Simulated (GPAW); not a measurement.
Here is a GPAW 26.7.0 calculation.

File run.py:

```python
from ase.eos import EquationOfState
from ase.io import Trajectory
from ase.spacegroup import crystal
from ase.units import GPa
from gpaw import GPAW, PW

# Ga 4a
# N 4d
atoms = crystal(['Ga', 'N'],
                basis=[[0.0, 0.0, 0.0],
                       [0.25, 0.25, 0.75]],
                spacegroup=216, setting=1,  # F-43m
                cellpar=[4.50700122, 4.50700122, 4.50700122, 90.0, 90.0, 90.0],
                primitive_cell=True)

traj = Trajectory('eos.traj', 'w')
volumes, energies = [], []
for x in [0.94, 0.96, 0.98, 1.0, 1.02, 1.04, 1.06]:
    a = atoms.copy()
    a.set_cell(atoms.cell * x**(1 / 3), scale_atoms=True)
    calc = GPAW(mode=PW(800),
                xc={'name': 'BEEF-vdW', 'backend': 'libvdwxc'},
                kpts={'size': (10, 10, 10), 'gamma': True},
                occupations={'name': 'fermi-dirac', 'width': 0.05},
                nbands=11,
                convergence={'density': 1e-05, 'energy': 1e-05},
                maxiter=150,
                txt=f'eos-{x:.2f}.txt')
    a.calc = calc
    energies.append(a.get_potential_energy(force_consistent=True))
    volumes.append(a.get_volume())
    calc.write(f'eos-{x:.2f}.gpw')
    traj.write(a)
    print(f'{x:.2f} {volumes[-1]:10.4f} A^3 {energies[-1]:14.6f} eV', flush=True)

v0, e0, B = EquationOfState(volumes, energies, eos='birchmurnaghan').fit()
print(f'V0 = {v0:.4f} A^3, E0 = {e0:.6f} eV, B0 = {B / GPa:.2f} GPa')
```

Potentials or basis: GPAW PAW data sets (gpaw-data 1.2.1), pw.

Command:

```sh
$ OMP_NUM_THREADS=1 python run.py
```

Predict the bulk modulus.

175 GPa (rough).

Predict the equilibrium volume.

12.25 Å³/atom (rough: see the caveat).

Energy against volume, from the lowest point:
```tsv
volume (Å³/atom)	energy (meV/atom)
10.757	127.78
10.986	87.66
11.215	56.27
11.444	32.57
11.673	15.76
11.902	5.01
12.131	0.00
```

Caveat: the data sets keep Ga 3d, Li 1s and Be 1s frozen, and some such compounds lay over 1.5 % in volume off other programs; the minimum lies near or beyond the end of the volumes run; the PAW data sets were made with another functional, which shifts forces and pressure a little.

Time and hardware: the BEEF-vdW equation of state behind this (2 atoms in its input) took 1.9 min of wall time on one thread of Arm Neoverse V1. The host was shared with other jobs.
